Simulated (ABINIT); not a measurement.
# NbC (Niobocarbide) (Fm-3m) in ABINIT: settings compared

Aim: see how the results for NbC (Niobocarbide) move with the level of theory and the settings. Levels: r2SCAN, LDA. Tasks: single point.

Program: ABINIT 10.8.3 (patched build). These are calculated values, not measurements. Logs are shortened: lines on timing, memory, paths and dates and some standing lists are left out, and cuts for length are marked. The log counts tension as positive stress, the text compression.

## Step 1: The structure

The structure is cubic, space group Fm-3m (No. 225). The conventional cell has a = 4.469 Å, b = 4.469 Å, c = 4.469 Å, α = 90.00°, β = 90.00°, γ = 90.00°. Nb (site symmetry m-3m) is surrounded by 6 C at 2.23 Å. C (site symmetry m-3m) has 6 Nb at 2.23 Å as nearest neighbours.

## Step 2: Single point, r2SCAN

The input, run.abi:

```
pp_dirpath "./"
pseudos "Nb.GGA_PBE-JTH.xml, C.GGA_PBE-JTH.xml"

acell 5.9717819488 5.9717819488 5.9717819488
rprim
     0.0000000000     0.7071067812     0.7071067812
     0.7071067812     0.0000000000     0.7071067812
     0.7071067812     0.7071067812     0.0000000000
ntypat 2
znucl 41 6
natom 2
typat 1 2
xcart
     0.0000000000     0.0000000000     0.0000000000
     2.2345500000     2.2345500000     2.2345500000 Angstrom

ecut 653.073270 eV
pawecutdg 46.0

kptopt 1
ngkpt 8 8 8
nshiftk 1
shiftk 0.0 0.0 0.0

ixc -497498
usekden 1
pawxcdev 0

nband 13
occopt 3
tsmear 0.05 eV

nstep 100
tolvrs 1.0e-7

iomode 3
prtwf 0
prtden 0
prteig 0
prtebands 0
```

Potentials or basis: JTH PAW PBE v2.0.

Command:

```console
abinit run.abi > log 2>&1
```

run.abo:

```text
.Version 10.8.3 of ABINIT
 Symmetries : space group Fm -3 m (#225); Bravais cF (face-center cubic)
================================================================================
 Values of the parameters that define the memory need of the present run
     intxc =       0    ionmov =       0      iscf =      17    lmnmax =      18
     lnmax =       6     mgfft =      30  mpssoang =       3    mqgrid =    3001
     natom =       2  nloc_mem =       2    nspden =       1   nspinor =       1
    nsppol =       1      nsym =      48    n1xccc =       1    ntypat =       2
    occopt =       3   xclevel =       2
       mpw =         877          nfft =       27000          nkpt =          29
 PAW method is used; the additional fine FFT grid is defined by:
   mgfftf=        40    nfftf =     64000
================================================================================
================================================================================

--------------------------------------------------------------------------------
------------- Echo of variables that govern the present computation ------------
--------------------------------------------------------------------------------
 -outvars: echo values of preprocessed input variables --------
            acell      5.9717819488E+00  5.9717819488E+00  5.9717819488E+00 Bohr
              amu      9.29063800E+01  1.20110000E+01
             ecut      2.40000000E+01 Hartree
              ixc     -497498
         kptrlatt        8    0    0      0    8    0      0    0    8
          kptrlen      4.77742556E+01
            natom           2
            nband          13
            ngfft          30      30      30
          ngfftdg          40      40      40
             nkpt          29
            nstep         100
             nsym          48
           ntypat           2
           occopt           3
        pawecutdg      4.60000000E+01 Hartree
         pawxcdev           0
           prtden           0
        prtebands           0
           prteig           0
          prtkden           1
            prtwf           0
            rprim      0.0000000000E+00  7.0710678120E-01  7.0710678120E-01
                       7.0710678120E-01  0.0000000000E+00  7.0710678120E-01
                       7.0710678120E-01  7.0710678120E-01  0.0000000000E+00
          spgroup         225
           tolvrs      1.00000000E-07
           tsmear      1.83746611E-03 Hartree
            typat      1  2
          usekden           1
           useylm           1
           xangst      0.0000000000E+00  0.0000000000E+00  0.0000000000E+00
                       2.2345499985E+00  2.2345499985E+00  2.2345499985E+00
            xcart      0.0000000000E+00  0.0000000000E+00  0.0000000000E+00
                       4.2226875118E+00  4.2226875118E+00  4.2226875118E+00
             xred      0.0000000000E+00  0.0000000000E+00  0.0000000000E+00
                       5.0000000000E-01  5.0000000000E-01  5.0000000000E-01
            znucl       41.00000    6.00000

================================================================================

 chkinp: Checking input parameters for consistency.

================================================================================
== DATASET  1 ==================================================================

--- !DatasetInfo
iteration_state: {dtset: 1, }
dimensions: {natom: 2, nkpt: 29, mband: 13, nsppol: 1, nspinor: 1, nspden: 1, mpw: 877, }
cutoff_energies: {ecut:  24.0, pawecutdg:  46.0, }
electrons: {nelect:   1.70000000E+01, charge:   0.00000000E+00, occopt:   3.00000000E+00, tsmear:   1.83746611E-03, }
meta: {optdriver: 0, ionmov: 0, optcell: 0, iscf: 17, paral_kgb: 0, }
...

 Real(R)+Recip(G) space primitive vectors, cartesian coordinates (Bohr,Bohr^-1):
 R(1)=  0.0000000  4.2226875  4.2226875  G(1)= -0.1184080  0.1184080  0.1184080
 R(2)=  4.2226875  0.0000000  4.2226875  G(2)=  0.1184080 -0.1184080  0.1184080
 R(3)=  4.2226875  4.2226875  0.0000000  G(3)=  0.1184080  0.1184080 -0.1184080
 Unit cell volume ucvol=  1.5059024E+02 bohr^3
 Angles (23,13,12)=  6.00000000E+01  6.00000000E+01  6.00000000E+01 degrees

 Coarse grid specifications (used for wave-functions):

 getcut: wavevector=  0.0000  0.0000  0.0000  ngfft=  30  30  30
         ecut(hartree)=     24.000   => boxcut(ratio)=   2.28049

 getcut : COMMENT -
  Note that boxcut > 2.2 ; recall that boxcut=Gcut(box)/Gcut(sphere) = 2
  is sufficient for exact treatment of convolution.
  Such a large boxcut is a waste : you could raise ecut
  e.g. ecut=   31.203867 Hartrees makes boxcut=2

 Fine grid specifications (used for densities):

 getcut: wavevector=  0.0000  0.0000  0.0000  ngfft=  40  40  40
[... 48 lines left out ...]
)     Maximum=    1.3032E+00  at reduced coord.    0.0000    0.0000    0.0000
)     Minimum=    1.0048E-02  at reduced coord.    0.2500    0.2500    0.2500
   Integrated=    1.6460E+01
--------------------------------------------------------------------------------

 Cartesian components of stress tensor (hartree/bohr^3)
  sigma(1 1)= -1.31850286E-04  sigma(3 2)=  0.00000000E+00
  sigma(2 2)= -1.31850286E-04  sigma(3 1)=  0.00000000E+00
  sigma(3 3)= -1.31850286E-04  sigma(2 1)=  0.00000000E+00

--- !ResultsGS
iteration_state: {dtset: 1, }
comment   : Summary of ground state results
lattice_vectors:
- [  0.0000000,   4.2226875,   4.2226875, ]
- [  4.2226875,   0.0000000,   4.2226875, ]
- [  4.2226875,   4.2226875,   0.0000000, ]
lattice_lengths: [   5.97178,    5.97178,    5.97178, ]
lattice_angles: [ 60.000,  60.000,  60.000, ] # degrees, (23, 13, 12)
lattice_volume:   1.5059024E+02
convergence: {deltae:  1.702E-10, res2:  1.122E-08, residm:  8.273E-05, diffor: null, }
etotal    :  -4.93096443E+01
entropy   :   0.00000000E+00
fermie    :   5.59785971E-01
cartesian_stress_tensor: # hartree/bohr^3
- [ -1.31850286E-04,   0.00000000E+00,   0.00000000E+00, ]
- [  0.00000000E+00,  -1.31850286E-04,   0.00000000E+00, ]
- [  0.00000000E+00,   0.00000000E+00,  -1.31850286E-04, ]
pressure_GPa:   3.8792E+00
xred      :
- [  0.0000E+00,   0.0000E+00,   0.0000E+00, Nb]
- [  5.0000E-01,   5.0000E-01,   5.0000E-01,  C]
cartesian_forces: # hartree/bohr
- [ -0.00000000E+00,  -0.00000000E+00,  -0.00000000E+00, ]
- [ -0.00000000E+00,  -0.00000000E+00,  -0.00000000E+00, ]
force_length_stats: {min:   0.00000000E+00, max:   0.00000000E+00, mean:   0.00000000E+00, }
...

 Integrated electronic density in atomic spheres:
 ------------------------------------------------
 Atom  Sphere_radius  Integrated_density
    1        2.22094         10.13955841
    2        1.50737          2.45222401

================================================================================

 ----iterations are completed or convergence reached----

 Mean square residual over all n,k,spin=   31.962E-08; max=  82.732E-06
 reduced coordinates (array xred) for    2 atoms
       0.000000000000      0.000000000000      0.000000000000
       0.500000000000      0.500000000000      0.500000000000
 rms dE/dt=  0.0000E+00; max dE/dt=  0.0000E+00; dE/dt below (all hartree)
    1       0.000000000000      0.000000000000      0.000000000000
    2       0.000000000000      0.000000000000      0.000000000000

 cartesian coordinates (angstrom) at end:
    1      0.00000000000000     0.00000000000000     0.00000000000000
    2      2.23454999851671     2.23454999851671     2.23454999851671

 cartesian forces (hartree/bohr) at end:
    1     -0.00000000000000    -0.00000000000000    -0.00000000000000
    2     -0.00000000000000    -0.00000000000000    -0.00000000000000
 frms,max,avg= 0.0000000E+00 0.0000000E+00   0.000E+00  0.000E+00  0.000E+00 h/b

 cartesian forces (eV/Angstrom) at end:
    1     -0.00000000000000    -0.00000000000000    -0.00000000000000
    2     -0.00000000000000    -0.00000000000000    -0.00000000000000
 frms,max,avg= 0.0000000E+00 0.0000000E+00   0.000E+00  0.000E+00  0.000E+00 e/A
 length scales=  5.971781948800  5.971781948800  5.971781948800 bohr
              =  3.160130913643  3.160130913643  3.160130913643 angstroms
 Fermi (or HOMO) energy (hartree) =   0.55979   Average Vxc (hartree)=  -0.51460
 Eigenvalues (hartree) for nkpt=  29  k points:
 kpt#   1, nband= 13, wtk=  0.00195, kpt=  0.0000  0.0000  0.0000 (reduced coord)
  -1.56803   -0.64805   -0.64805   -0.64805    0.02783    0.50504    0.50504    0.50504
   0.54103    0.54103    0.54103    0.56567    0.56567
      occupation numbers for kpt#   1
   2.00000    2.00000    2.00000    2.00000    2.00000    2.00000    2.00000    2.00000
   1.99993    1.99993    1.99993    0.07802    0.07802
 prteigrs : prtvol=0 or 1, do not print more k-points.

--- !EnergyTerms
iteration_state     : {dtset: 1, }
comment             : Components of total free energy in Hartree
kinetic             :  1.64599138525717E+01
hartree             :  8.54915967700162E+00
xc                  : -8.53749354969401E+00
Ewald energy        : -5.69265249345460E+01
psp_core            :  2.26160662529785E+00
local_psp           : -4.00458490852422E+01
PAW spherical_terms :  2.89298077320497E+01
internal            : -4.93093796825613E+01
'-kT*entropy'       : -2.52050422772915E-04
total_energy        : -4.93096317329841E+01
total_energy_eV     : -1.34178343473331E+03
...

--- !EnergyTermsDC
iteration_state     : {dtset: 1, }
comment             : '"Double-counting" decomposition of free energy'
band_energy         : -4.08479525162255E+00
Ewald energy        : -5.69265249345460E+01
psp_core            :  2.26160662529785E+00
xc_dc               : -6.54446544822708E+00
PAW spherical_terms :  1.59847867776377E+01
internal            : -4.93093922314601E+01
'-kT*entropy'       : -2.52050422772915E-04
total_energy_dc     : -4.93096442818829E+01
total_energy_dc_eV  : -1.34178377620624E+03
...

--- !EnergyTermsWithPAWCore
iteration_state     : {dtset: 1, }
comment             : 'Components of total free energy, including PAW core contributions'
Total energy        : -3.85858311663464E+03
Total energy DC     : -3.85858312918353E+03
Total energy (eV)   : -1.04997395548966E+05
Total energy DC (eV): -1.04997395890439E+05
...

 Cartesian components of stress tensor (hartree/bohr^3)
  sigma(1 1)= -1.31850286E-04  sigma(3 2)=  0.00000000E+00
  sigma(2 2)= -1.31850286E-04  sigma(3 1)=  0.00000000E+00
  sigma(3 3)= -1.31850286E-04  sigma(2 1)=  0.00000000E+00

-Cartesian components of stress tensor (GPa)         [Pressure=  3.8792E+00 GPa]
- sigma(1 1)= -3.87916934E+00  sigma(3 2)=  0.00000000E+00
- sigma(2 2)= -3.87916934E+00  sigma(3 1)=  0.00000000E+00
- sigma(3 3)= -3.87916934E+00  sigma(2 1)=  0.00000000E+00

== END DATASET(S) ==============================================================
================================================================================

 -outvars: echo values of variables after computation  --------
            acell      5.9717819488E+00  5.9717819488E+00  5.9717819488E+00 Bohr
           etotal     -4.9309644282E+01
            fcart     -0.0000000000E+00 -0.0000000000E+00 -0.0000000000E+00
                      -0.0000000000E+00 -0.0000000000E+00 -0.0000000000E+00
            rprim      0.0000000000E+00  7.0710678120E-01  7.0710678120E-01
                       7.0710678120E-01  0.0000000000E+00  7.0710678120E-01
                       7.0710678120E-01  7.0710678120E-01  0.0000000000E+00
           strten     -1.3185028607E-04 -1.3185028607E-04 -1.3185028607E-04
                       0.0000000000E+00  0.0000000000E+00  0.0000000000E+00
           xangst      0.0000000000E+00  0.0000000000E+00  0.0000000000E+00
                       2.2345499985E+00  2.2345499985E+00  2.2345499985E+00
             xred      0.0000000000E+00  0.0000000000E+00  0.0000000000E+00
                       5.0000000000E-01  5.0000000000E-01  5.0000000000E-01
 Calculation completed.
```

Run time: 51 s. Hardware: 1 thread of Arm Neoverse V1, shared host; peak memory 0.13 GiB.

What came out:

```yaml
Free_energy: -1341.7838 eV
Pressure: 3.9 GPa
Band_gap_on_the_k_mesh: none (metal or under the smearing width)
Valence_electrons_inside_the_program's_atomic_spheres: Nb 10.14; C 2.45
```

Caveat: totals of a meta-GGA on PAW files have another zero than those of a GGA; the PAW data sets were made with another functional, which shifts forces and pressure a little.

[end of part 1 of 2]
